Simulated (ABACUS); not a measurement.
CaF2 (Fluorite):

```xyz
3
Lattice="0.0000 2.7310 2.7310 2.7310 0.0000 2.7310 2.7310 2.7310 0.0000" Properties=species:S:1:pos:R:3 pbc="T T T"
Ca    0.0000    0.0000    0.0000
F     4.0965    4.0965    4.0965
F     1.3655    1.3655    1.3655
```

- Program: ABACUS 3.10.1
- Task: single point
- Functional: PBEsol
- Potentials or basis: PseudoDojo NC SR 0.4.1 PBEsol standard
- Cutoff: 1143 eV
- Density cutoff: 4572 eV
- Basis: plane waves
- k mesh: 8 × 8 × 8
- Occupations: fermi-dirac, width 0.05 eV
- Spin: no spin polarisation

On this cell: pressure -2.1 GPa; largest force zero by symmetry; band gap on the k mesh 7.14 eV, indirect (least direct gap 7.40 eV).

The same run follows on a disturbed copy (atoms moved at random, drawn with an rms of 0.05 Å):

```
CELL_PARAMETERS angstrom
0.00000 2.73100 2.73100
2.73100 0.00000 2.73100
2.73100 2.73100 0.00000
ATOMIC_POSITIONS crystal
Ca 0.01836 0.99261 0.98939
F 0.74299 0.75433 0.75807
F 0.25247 0.23975 0.24184
```

Question: What changes?

Answer: The energy moves by +7.2 meV/atom; pressure -1.8 GPa; largest force 0.370 eV/Å; band gap on the k mesh 7.12 eV, indirect (least direct gap 7.37 eV).

Forces on the atoms (eV/Å):
```
Ca   0.149 -0.138 -0.189
F   -0.365  0.022  0.056
F    0.216  0.116  0.133
```

Stress tensor (GPa, compression positive):
```
-1.71  0.02  0.01
 0.02 -1.88  0.76
 0.01  0.76 -1.90
```

A k mesh can miss the band edges.

Timing: of two timed runs behind this (PBEsol single point; inputs of 3 atoms), the shorter took 6.2 s of wall time and the longer 47 s, on 4 MPI ranks of Intel Xeon 6975P-C (Granite Rapids). Launch command: `OMP_NUM_THREADS=1 mpirun -np 4 abacus > log`. The hosts were shared with other jobs, which can slow a run.
